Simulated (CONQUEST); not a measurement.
# InAs (F-43m) in CONQUEST: reference runs

Reference runs on InAs: the cell as given and a disturbed copy, and energy against volume gives the equilibrium volume and stiffness.

Everything below comes from runs of CONQUEST 1.3. Logs are shortened: lines on timing, memory, paths and dates and some standing lists are left out, and cuts for length are marked.

**1. The structure**

Symmetry: F-43m, No. 216, cubic system. Conventional cell: a = 6.036 Å, b = 6.036 Å, c = 6.036 Å, α = 90.00°, β = 90.00°, γ = 90.00°. Around In (site symmetry -43m) lie 4 As at 2.61 Å. As (site symmetry -43m) is surrounded by 4 In at 2.61 Å.

**2. Equation of state, PBE, 25.84 Å³/atom (volume scaled by 0.94)**

Contents of Conquest_input:

```
IO.Title InAs
IO.Coordinates coords.dat
IO.FractionalAtomicCoords T
IO.Iprint 2
IO.Iprint_init 1
General.NumberOfSpecies 2
General.PseudopotentialType hamann
AtomMove.TypeOfRun static
AtomMove.FullStress T
Grid.PointsAlongX 40
Grid.PointsAlongY 40
Grid.PointsAlongZ 60
DM.SolutionMethod diagon
Diag.MPMesh T
Diag.GammaCentred T
Diag.MPMeshX 6
Diag.MPMeshY 6
Diag.MPMeshZ 5
Diag.kT 0.00183747
minE.SCTolerance 1e-6
SC.MaxIters 100
IO.AtomChargeOutput T
%block ChemicalSpeciesLabel
1 114.820 In
2 74.920 As
%endblock
```

Contents of coords.dat:

```
    7.9008845926     0.0000000000     0.0000000000
    0.0000000000     7.9008845926     0.0000000000
    0.0000000000     0.0000000000    11.1735381463
4
  0.0000000000   0.0000000000   0.0000000000 1 T T T
  0.5000000000   0.5000000000   0.5000000000 1 T T T
  0.0000000000   0.5000000000   0.2500000000 2 T T T
  0.5000000000   0.0000000000   0.7500000000 2 T T T
```

Potentials or basis: PseudoDojo NC PBE, DZP, grid of 40 × 40 × 60 points.

Started as:

```
Conquest
```

The program printed:

```text
Simulation cell dimensions:     7.9009 a0 x     7.9009 a0 x    11.1735 a0

      Atomic coordinates (a0)
         Atom         X         Y         Z  Species
            1    0.0000    0.0000    0.0000        1
            2    3.9504    3.9504    5.5868        1
            3    0.0000    3.9504    2.7934        2
            4    3.9504    0.0000    8.3802        2

         Monkhorst-Pack mesh:   6 x   6 x   5 gamma-centred
        This calculation includes non-local pseudopotentials,
         with a maximum core radius of      8.41238623

    Job title: InAs
    Job to be run: static calculation

[... 5 lines left out ...]
      Using Fermi-Dirac smearing

    Integration grid size:     40 x   40 x   60

    Integration grid spacing:  0.198 a0 x 0.198 a0 x 0.186 a0

    Number of species:  2
    --------------------------------------------------------
    |   #  mass (au)  Charge (e)  SF Rad (a0)  NSF  Label  |
    --------------------------------------------------------
    |   1    114.820      13.000        8.691   18  In     |
    |   2     74.920      15.000        7.308   18  As     |
    --------------------------------------------------------
          SCF tolerance:                 0.00000100
          SCF iterations:               100

    The functional used will be GGA PBE96

           radial cut-off to be used is taken to be max PAO cut-off radius for this species:    8.412386

           greatest ang. mom. for making density from PAOs:  2

           radial cut-off to be used is taken to be max PAO cut-off radius for this species:    6.962356

           greatest ang. mom. for making density from PAOs:  2
    Minimum blocs/proc is     1500. Maximum blocs/proc is     1500
    set_atom_dens: In set_atomic_density, electrons :      56.000000000000
 matrix_size & matrix_size_padH =           72          72

    Screened ion int: energy:    -263.708833993239 Ha

    new_SC_potl: Starting.  Tolerance:  0.10000E-05

    PulayMixSC: Starting Pulay mixing, A_up =  0.500 A_dn =  0.500
    PulayMixSC: Spin non-polarised calculation.
          Harris-Foulkes Energy            :      -345.040885408726353 Ha
          GroundState Energy (E-(1/2)TS)   :      -345.040886641654083 Ha
          Free Energy (E-TS)               :      -345.040887874581870 Ha
          DFT Total Energy                 :      -344.991834602763618 Ha
          Total number of electrons        :        56.000000000001826
    PulayMixSC: Pulay iteration     1 residual:              0.17338E-02
          Harris-Foulkes Energy            :      -345.017015540344005 Ha
          GroundState Energy (E-(1/2)TS)   :      -345.017031972222583 Ha
          Free Energy (E-TS)               :      -345.017048404101104 Ha
          DFT Total Energy                 :      -345.016152201735053 Ha
          Total number of electrons        :        56.000032936564395
    PulayMixSC: Pulay iteration     2 residual:              0.55606E-03
          Harris-Foulkes Energy            :      -345.016490423536993 Ha
          GroundState Energy (E-(1/2)TS)   :      -345.016504557959763 Ha
          Free Energy (E-TS)               :      -345.016518692382590 Ha
          DFT Total Energy                 :      -345.016446768426817 Ha
          Total number of electrons        :        56.000052671891225
    PulayMixSC: Pulay iteration     3 residual:              0.22793E-03
          Harris-Foulkes Energy            :      -345.016467998353619 Ha
          GroundState Energy (E-(1/2)TS)   :      -345.016482348884665 Ha
          Free Energy (E-TS)               :      -345.016496699415654 Ha
          DFT Total Energy                 :      -345.016467662331706 Ha
          Total number of electrons        :        56.000068287880985
    PulayMixSC: Pulay iteration     4 residual:              0.33360E-04
          Harris-Foulkes Energy            :      -345.016469188256622 Ha
          GroundState Energy (E-(1/2)TS)   :      -345.016483368173454 Ha
          Free Energy (E-TS)               :      -345.016497548090229 Ha
          DFT Total Energy                 :      -345.016469210001048 Ha
          Total number of electrons        :        56.000069328395725
    PulayMixSC: Pulay iteration     5 residual:              0.64218E-05
          Harris-Foulkes Energy            :      -345.016469059966028 Ha
          GroundState Energy (E-(1/2)TS)   :      -345.016483170141271 Ha
          Free Energy (E-TS)               :      -345.016497280316514 Ha
          DFT Total Energy                 :      -345.016469060513202 Ha
          Total number of electrons        :        56.000070239462275
    PulayMixSC: Pulay iteration     6 residual:              0.40336E-06
    PulayMixSC: Reached SCF tolerance of  0.40336E-06 after      6 iterations
      | Number of electrons      =        56.000070
      |* band energy as 2Tr[K.H] =       -49.348856177620824 Ha
      |  screened ion-ion energy =      -263.708833993238898 Ha
      |  Ha correction           =         0.358992775240038 Ha
      |  XC correction           =       -32.317779563772426 Ha
      | GS Energy as E-(1/2)TS   =      -345.016483170141271 Ha
      | Free Energy as E-TS      =      -345.016497280316514 Ha
      |* Harris-Foulkes energy   =      -345.016469059966028 Ha
      |* DFT total energy        =      -345.016469060513202 Ha
      |  estimated accuracy      =         0.000000000547175 Ha

    force: Forces on atoms (Ha/a0)
    force:  Atom   X              Y              Z
    force:     1  -0.0000000000   0.0000000000   0.0000000000
    force:     2  -0.0000000000  -0.0000000000  -0.0000000000
    force:     3  -0.0000000000  -0.0000000000  -0.0000000000
    force:     4  -0.0000000000   0.0000000000   0.0000000000

    force: Maximum force :        0.00000000(Ha/a0) on atom         1 in z direction
    force: Force Residual:        0.00000000 Ha/a0
    force: Total stress:         -9.94522833     0.00000000     0.00000000 GPa
                            -0.00000000    -9.94522833     0.00000000
                             0.00000000     0.00000000    -9.79900171
    force: Average pressure:      9.89648612 GPa

    force: Finished force
    get_E_and_F: Change in energy during last step of electronic optimisation:  0.12829E-06

    BIBLIOGRAPHY: Please consider citing the following references in the conquest.bib file

    CONQUEST:         Bowler2002pt, Miyazaki2004, Nakata2020
    Basis:            Bowler2019
    DM:               Bowler:2006xr
    Pseudopotentials: Hamann2013, Bowler2019
    XC functional:    Perdew1996
```

Run time: 38 s. Hardware: 1 thread of AMD EPYC 9B45 (Zen 5), shared host; peak memory 0.86 GiB.

Results:

| Item | Value |
| --- | --- |
| Free energy | -9388.3772 eV |
| Pressure | 9.9 GPa |
| Band gap on the k mesh | 0.20 eV |
| Mulliken charges | In +0.98; As -0.98 e |

Caveat: Mulliken charges move with the basis; spin-orbit coupling is left out, which moves the levels of the heavy elements; an odd mesh through Γ misses points on the zone boundary, where band edges often lie; the basis of atomic orbitals isn't converged, which shifts pressures, moduli and gaps; the run breaks the cell's symmetry a little.

**3. Equation of state, PBE, 26.39 Å³/atom (volume scaled by 0.96)**

Conquest_input is that of step 2.

Contents of coords.dat:

```
    7.9565264583     0.0000000000     0.0000000000
    0.0000000000     7.9565264583     0.0000000000
    0.0000000000     0.0000000000    11.2522276274
4
  0.0000000000   0.0000000000   0.0000000000 1 T T T
  0.5000000000   0.5000000000   0.5000000000 1 T T T
  0.0000000000   0.5000000000   0.2500000000 2 T T T
  0.5000000000   0.0000000000   0.7500000000 2 T T T
```

Potentials or basis: PseudoDojo NC PBE, DZP, grid of 40 × 40 × 60 points.

Started as:

```
Conquest
```

It took 38 s on 1 thread of AMD EPYC 9B45 (Zen 5), shared host; peak memory 0.86 GiB.

The run converged. Its results:

```
Free energy            : -9388.4980 eV
Pressure               : 7.8 GPa
Band gap on the k mesh : none (metal or under the smearing width)
Mulliken charges       : In +0.96; As -0.96 e
```

Caveat: Mulliken charges move with the basis; the basis of atomic orbitals isn't converged, which shifts pressures, moduli and gaps.

**4. Equation of state, PBE, 26.94 Å³/atom (volume scaled by 0.98)**

Conquest_input is that of step 3.

Contents of coords.dat:

```
    8.0114007885     0.0000000000     0.0000000000
    0.0000000000     8.0114007885     0.0000000000
    0.0000000000     0.0000000000    11.3298316495
4
  0.0000000000   0.0000000000   0.0000000000 1 T T T
  0.5000000000   0.5000000000   0.5000000000 1 T T T
  0.0000000000   0.5000000000   0.2500000000 2 T T T
  0.5000000000   0.0000000000   0.7500000000 2 T T T
```

Started as:

```
Conquest
```

Wall time 38 s (1 thread of AMD EPYC 9B45 (Zen 5), shared host); peak memory 0.84 GiB.

It converged, with:

| Quantity | Value |
| --- | --- |
| Free energy | -9388.5952 eV |
| Pressure | 6.3 GPa |
| Band gap on the k mesh | none (metal or under the smearing width) |
| Mulliken charges | In +0.94; As -0.94 e |

Caveat: Mulliken charges move with the basis; the basis of atomic orbitals isn't converged, which shifts pressures, moduli and gaps.

**5. Equation of state, PBE, 27.49 Å³/atom**

Conquest_input is that of step 4.

Contents of coords.dat:

```
    8.0655335171     0.0000000000     0.0000000000
    0.0000000000     8.0655335171     0.0000000000
    0.0000000000     0.0000000000    11.4063868882
4
  0.0000000000   0.0000000000   0.0000000000 1 T T T
  0.5000000000   0.5000000000   0.5000000000 1 T T T
  0.0000000000   0.5000000000   0.2500000000 2 T T T
  0.5000000000   0.0000000000   0.7500000000 2 T T T
```

Started as:

```
Conquest
```

Run time: 37 s. Hardware: 1 thread of AMD EPYC 9B45 (Zen 5), shared host; peak memory 0.81 GiB.

The run converged. Its results:

| Item | Value |
| --- | --- |
| Free energy | -9388.6712 eV |
| Pressure | 4.8 GPa |
| Band gap on the k mesh | none (metal or under the smearing width) |
| Mulliken charges | In +0.92; As -0.92 e |

Caveat: Mulliken charges move with the basis; the basis of atomic orbitals isn't converged, which shifts pressures, moduli and gaps.

**6. Equation of state, PBE, 28.04 Å³/atom (volume scaled by 1.02)**

Conquest_input is that of step 5.

Contents of coords.dat:

```
    8.1189492030     0.0000000000     0.0000000000
    0.0000000000     8.1189492030     0.0000000000
    0.0000000000     0.0000000000    11.4819280757
4
  0.0000000000   0.0000000000   0.0000000000 1 T T T
  0.5000000000   0.5000000000   0.5000000000 1 T T T
  0.0000000000   0.5000000000   0.2500000000 2 T T T
  0.5000000000   0.0000000000   0.7500000000 2 T T T
```

Potentials or basis: PseudoDojo NC PBE, DZP, grid of 40 × 40 × 60 points.

Started as:

```
Conquest
```

It took 37 s on 1 thread of AMD EPYC 9B45 (Zen 5), shared host; peak memory 0.81 GiB.

Results (log left out):

```
Free energy            : -9388.7280 eV
Pressure               : 3.5 GPa
Band gap on the k mesh : none (metal or under the smearing width)
Mulliken charges       : In +0.90; As -0.90 e
```

Caveat: Mulliken charges move with the basis; the basis of atomic orbitals isn't converged, which shifts pressures, moduli and gaps.

**7. Equation of state, PBE, 28.59 Å³/atom (volume scaled by 1.04)**

Conquest_input is that of step 6.

Contents of coords.dat:

```
    8.1716711296     0.0000000000     0.0000000000
    0.0000000000     8.1716711296     0.0000000000
    0.0000000000     0.0000000000    11.5564881395
4
  0.0000000000   0.0000000000   0.0000000000 1 T T T
  0.5000000000   0.5000000000   0.5000000000 1 T T T
  0.0000000000   0.5000000000   0.2500000000 2 T T T
  0.5000000000   0.0000000000   0.7500000000 2 T T T
```

Started as:

```
Conquest
```

It took 36 s on 1 thread of AMD EPYC 9B45 (Zen 5), shared host; peak memory 0.81 GiB.

The run converged. Its results:

| Property | Result |
| --- | --- |
| Free energy | -9388.7668 eV |
| Pressure | 2.2 GPa |
| Band gap on the k mesh | none (metal or under the smearing width) |
| Mulliken charges | In +0.87; As -0.87 e |

Caveat: Mulliken charges move with the basis; the basis of atomic orbitals isn't converged, which shifts pressures, moduli and gaps.

**8. Equation of state, PBE, 29.14 Å³/atom (volume scaled by 1.06)**

Conquest_input is that of step 7.

Contents of coords.dat:

```
    8.2237213936     0.0000000000     0.0000000000
    0.0000000000     8.2237213936     0.0000000000
    0.0000000000     0.0000000000    11.6300983287
4
  0.0000000000   0.0000000000   0.0000000000 1 T T T
  0.5000000000   0.5000000000   0.5000000000 1 T T T
  0.0000000000   0.5000000000   0.2500000000 2 T T T
  0.5000000000   0.0000000000   0.7500000000 2 T T T
```

Started as:

```
Conquest
```

Wall time 35 s (1 thread of AMD EPYC 9B45 (Zen 5), shared host); peak memory 0.76 GiB.

The run converged. Its results:

```yaml
Free_energy: -9388.7895 eV
Pressure: 1.1 GPa
Band_gap_on_the_k_mesh: none (metal or under the smearing width)
Mulliken_charges: In +0.85; As -0.85 e
```

Caveat: Mulliken charges move with the basis; the basis of atomic orbitals isn't converged, which shifts pressures, moduli and gaps.

**9. Equation of state, PBE**

Potentials or basis: PseudoDojo NC PBE, DZP, grid of 40 × 40 × 60 points.

No new run: the results of the series are fitted here.

Results:

| Quantity | Value |
| --- | --- |
| Equilibrium volume | 29.73 Å³/atom (rough: see the caveat) |
| Bulk modulus | 53 GPa (rough) |

Energy against volume, from the lowest point:
```csv
volume (Å³/atom),energy (meV/atom)
25.840,103.09
26.389,72.88
26.939,48.59
27.489,29.59
28.039,15.39
28.588,5.69
29.138,0.00
```

Caveat: the minimum lies near or beyond the end of the volumes run; the DZP basis gives volumes some 2 % larger than converged bases do, and moduli off by several per cent; the basis of atomic orbitals isn't converged, which shifts pressures, moduli and gaps.

**10. Single point, PBE**

Changes to Conquest_input since step 8:

```diff
@@ -9,5 +9,3 @@
 AtomMove.FullStress T
-Grid.PointsAlongX 40
-Grid.PointsAlongY 40
-Grid.PointsAlongZ 60
+Grid.GridCutoff 120
 DM.SolutionMethod diagon
@@ -22,2 +20,4 @@
 IO.AtomChargeOutput T
+IO.DumpChargeDensity T
+IO.DumpTotPot T
 %block ChemicalSpeciesLabel
```

Contents of coords.dat:

```
    8.0655335171     0.0000000000     0.0000000000
    0.0000000000     8.0655335171     0.0000000000
    0.0000000000     0.0000000000    11.4063868882
4
  0.0000000000   0.0000000000   0.0000000000 1 T T T
  0.5000000000   0.5000000000   0.5000000000 1 T T T
  0.0000000000   0.5000000000   0.2500000000 2 T T T
  0.5000000000   0.0000000000   0.7500000000 2 T T T
```

Potentials or basis: PseudoDojo NC PBE, DZP, grid cutoff 120 Ha.

Started as:

```
Conquest
```

The program printed:

```text
Simulation cell dimensions:     8.0655 a0 x     8.0655 a0 x    11.4064 a0

      Atomic coordinates (a0)
         Atom         X         Y         Z  Species
            1    0.0000    0.0000    0.0000        1
            2    4.0328    4.0328    5.7032        1
            3    0.0000    4.0328    2.8516        2
            4    4.0328    0.0000    8.5548        2

         Monkhorst-Pack mesh:   6 x   6 x   5 gamma-centred
        This calculation includes non-local pseudopotentials,
         with a maximum core radius of      8.41238623

    Job title: InAs
    Job to be run: static calculation

[... 5 lines left out ...]
      Using Fermi-Dirac smearing

    Integration grid size:     40 x   40 x   60

    Integration grid spacing:  0.202 a0 x 0.202 a0 x 0.190 a0

    Number of species:  2
    --------------------------------------------------------
    |   #  mass (au)  Charge (e)  SF Rad (a0)  NSF  Label  |
[... 59 lines left out ...]
          DFT Total Energy                 :      -345.027249393619854 Ha
          Total number of electrons        :        56.000058663172702
    PulayMixSC: Pulay iteration     6 residual:              0.47824E-06
    PulayMixSC: Reached SCF tolerance of  0.47824E-06 after      6 iterations
      | Number of electrons      =        56.000059
      |* band energy as 2Tr[K.H] =       -49.201277668628968 Ha
      |  screened ion-ion energy =      -263.952047699030231 Ha
      |  Ha correction           =         0.469419537177322 Ha
      |  XC correction           =       -32.343356765497269 Ha
      | GS Energy as E-(1/2)TS   =      -345.027275625919970 Ha
      | Free Energy as E-TS      =      -345.027301856811846 Ha
      |* Harris-Foulkes energy   =      -345.027249395028093 Ha
      |* DFT total energy        =      -345.027249393619854 Ha
      |  estimated accuracy      =        -0.000000001408239 Ha

    force: Forces on atoms (Ha/a0)
    force:  Atom   X              Y              Z
    force:     1  -0.0000000000  -0.0000000000   0.0000000000
    force:     2  -0.0000000000  -0.0000000000  -0.0000000000
    force:     3  -0.0000000000  -0.0000000000  -0.0000000000
    force:     4  -0.0000000000  -0.0000000000   0.0000000000

    force: Maximum force :        0.00000000(Ha/a0) on atom         2 in z direction
    force: Force Residual:        0.00000000 Ha/a0
    force: Total stress:         -4.80264665     0.00000000     0.00000000 GPa
                             0.00000000    -4.80264665     0.00000000
                             0.00000000     0.00000000    -4.80856689
    force: Average pressure:      4.80462007 GPa

    force: Finished force
    get_E_and_F: Change in energy during last step of electronic optimisation: -0.32629E-06

    BIBLIOGRAPHY: Please consider citing the following references in the conquest.bib file

    CONQUEST:         Bowler2002pt, Miyazaki2004, Nakata2020
    Basis:            Bowler2019
    DM:               Bowler:2006xr
    Pseudopotentials: Hamann2013, Bowler2019
    XC functional:    Perdew1996
```

Run time: 54 s. Hardware: 1 thread of Intel Xeon Platinum 8488C (Sapphire Rapids), shared host; peak memory 0.81 GiB.

Results:

| Item | Value |
| --- | --- |
| Free energy | -9388.6712 eV |
| Pressure | 4.8 GPa |
| Band gap on the k mesh | none (metal or under the smearing width) |
| Mulliken charges | In +0.92; As -0.92 e |

Caveat: Mulliken charges move with the basis; the box holds several primitive cells, so bands are folded and the points are those of the box's own zone; the basis of atomic orbitals isn't converged, which shifts pressures, moduli and gaps.

(Continued in part 2 of 2.)
